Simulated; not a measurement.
Crystal: GdAlO3.

```xyz
5
Lattice="3.7353 0.0000 0.0000 0.0000 3.7353 0.0000 0.0000 0.0000 3.7353" Properties=species:S:1:pos:R:3 pbc="T T T"
Gd    0.0000    0.0000    0.0000
Al    1.8677    1.8677    1.8677
O     1.8677    1.8677    0.0000
O     1.8677    0.0000    1.8677
O     0.0000    1.8677    1.8677
```

The cell comes from a database or a generator and needn't be the stable form of this composition.

Alike in all runs: program unnamed; functional PBEsol; potentials or basis built-in PAW; cutoff 420 eV (not typed: the program's choice for these potentials); k mesh 6 × 6 × 6; occupations fermi-dirac, width 0.05 eV.

Problem. Only the start or the spin constraint differs. Which run ends lowest in energy?
A. collinear spin, ferromagnetic start of up to 1.8 μB; fixed moment 1.8
B. collinear spin, ferromagnetic start of up to 8.8 μB; fixed moment 8.8
C. collinear spin, ferromagnetic start of up to 7 μB; fixed moment 7
D. collinear spin, ferromagnetic start of up to 3.5 μB; fixed moment 3.5
E. collinear spin, ferromagnetic start of up to 5.2 μB; fixed moment 5.2
F. collinear spin, program default start; fixed moment 0

Solution. C.

| start | free energy over the lowest (meV/atom) | net moment (μB) | site or absolute moments (μB) | gap |
| --- | --- | --- | --- | --- |
| collinear spin, ferromagnetic start of up to 10.5 μB; fixed moment 10.5 | 2210.4 | 10.50 | Gd +7.61; Al -0.00; O +0.55 | - |
| collinear spin, ferromagnetic start of up to 1.8 μB; fixed moment 1.8 | 1169.0 | 1.80 | Gd +1.87; Al +0.00; O -0.04 | - |
| collinear spin, ferromagnetic start of up to 3.5 μB; fixed moment 3.5 | 1005.7 | 3.50 | Gd +3.75; Al +0.00; O -0.09 | - |
| collinear spin, ferromagnetic start of up to 5.2 μB; fixed moment 5.2 | 566.6 | 5.20 | Gd +5.39; Al +0.00; O -0.08 | - |
| collinear spin, ferromagnetic start of up to 7 μB; fixed moment 7 | 0.0 | 7.00 | Gd +6.88; Al -0.00; O +0.01 | - |
| collinear spin, ferromagnetic start of up to 8.8 μB; fixed moment 8.8 | 962.6 | 8.80 | Gd +7.30; Al -0.00; O +0.28 | - |
| collinear spin, program default start; fixed moment 0 | 1587.9 | 0.00 | - | - |
| collinear spin, ferromagnetic start of up to 14 μB; fixed moment 14 | 5444.9 | 14.00 | Gd +8.07; Al +0.06; O +1.11 | - |

All polarised runs hold their moment fixed, so the table maps the energy against it. A still lower state may exist.

Caveats: spin-orbit coupling is left out, which moves the levels of the heavy elements; the total moment is fixed, so each spin has its own Fermi level; without U or exact exchange the f levels are misplaced, which can close gaps and shift moments and volumes; a cell with one magnetic atom can't hold antiferromagnetic order, which such compounds often take (some runs).

Cost: 8 timed runs behind this (PBEsol single point; inputs of 5 atoms) took 3.4 to 8.6 s of wall time each (median 5.4 s), on 2 threads of Arm Neoverse V1. Launch command: `dft run input.yaml --threads 2 --pin off --max-ram 5632MiB --backend cpu --events-out ev --progress --plain --runs-dir out`. The hosts were shared, and the program was a development build.
